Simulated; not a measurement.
## Band gap: LDA against r2SCAN

Kohn-Sham gap and band edges on the k mesh of a periodic cell at fixed atoms; k points in fractions of the reciprocal cell vectors; the gap counts as zero where a band crosses the Fermi level or it is under half the smearing width; plane waves with PAW datasets, Gamma-centred k mesh. The results are calculated, by an electronic-structure code.

Settings of every row: dispersion none; spin none; occupations gaussian; smearing width 0.02 eV.

Limits: no spin-orbit coupling, which shifts gaps with heavier elements (Bi2SO2, PbO, SiBi2O5); cells from prototypes or lists of computed structures, which needn't be the stable phases (Bi2SO2, SrO, MgO2, SiBi2O5, MgScAlO4, Al2O3, SiO2).

Limits of some rows: the entry's cell lengths or inner coordinates differ somewhat from later room-temperature determinations (PbO); structure snapped to symmetry (SrO).

Each row is one system, at the same atoms, with functional r2SCAN and with LDA. The wave cutoff is 500 eV in the first and 420 eV in the second. The rows are a selection: systems with far-off first values are left out.

```
row   formula     space group  atoms in the cell  V (Å³/atom)    k mesh  r2SCAN (eV)  LDA (eV)
  1    Bi2SO2       Pnnm (58)                 10        18.69     8x4x8        1.226     0.783
  2       PbO    P4/nmm (129)                  4        20.32     8x8x6        1.591     1.226
  3       SrO  P6_3/mmc (194)                  4        20.66     6x6x6        2.988     2.425
  4      MgO2      R-3m (166)                  3        10.34  12x12x12        2.999         ?
  5   SiBi2O5     Cmc2_1 (36)                 16        14.58     6x6x4        3.190     2.618
  6  MgScAlO4       R3m (160)                  7        11.04  12x12x12        4.920     4.119
  7     Al2O3     Cmc2_1 (36)                 10        13.11     6x6x6        4.974     4.175
  8   Mg2B2O5         P-1 (2)                 18         9.83     8x4x4        5.786     4.896
  9      SiO2    P6_422 (181)                  9        13.66     6x6x4        6.303     5.451
```

Question: what band gap should MgO2 (row 4) have with LDA?

Worked estimate. Take the shift, the second value less the first: -0.443, -0.365, -0.563, -0.572, -0.801, -0.799, -0.890, -0.852 eV in the shown rows, -0.6606 eV in the mean. It follows the first value, whose mean is 3.8722 eV: the sums about the means are S_xx = 25.34 and S_xy = -2.601, so the slope is -0.103, and the standard deviation about this line is 0.047 eV (about the mean alone 0.200). For the withheld row the shift is -0.6606 − 0.103 × (2.999 − 3.8722) = -0.571 eV, which gives 2.999 − 0.571 = 2.428 eV.

The calculation gave 2.235 eV, a shift of -0.764. The estimate is 0.193 eV too high, about 4.1 standard deviations; taking the first value unchanged would miss by 0.764 eV.

Wall time of the runs with 3 to 18 atoms in the input: LDA single point (9 runs), 5.7 s to 3.9 min each; r2SCAN single point (9 runs), 12 s to 5.5 min each. They ran on 1 to 4 threads of various Arm Neoverse and Intel Xeon processors. Launch command of the longest: `dft run input.yaml --threads 4 --pin off --max-ram 10240MiB --backend cpu --events-out ev --progress --plain --runs-dir out`. The times give a sense of scale, and aren't a controlled comparison. The hosts were shared, so the times are rough. The program was a development build.
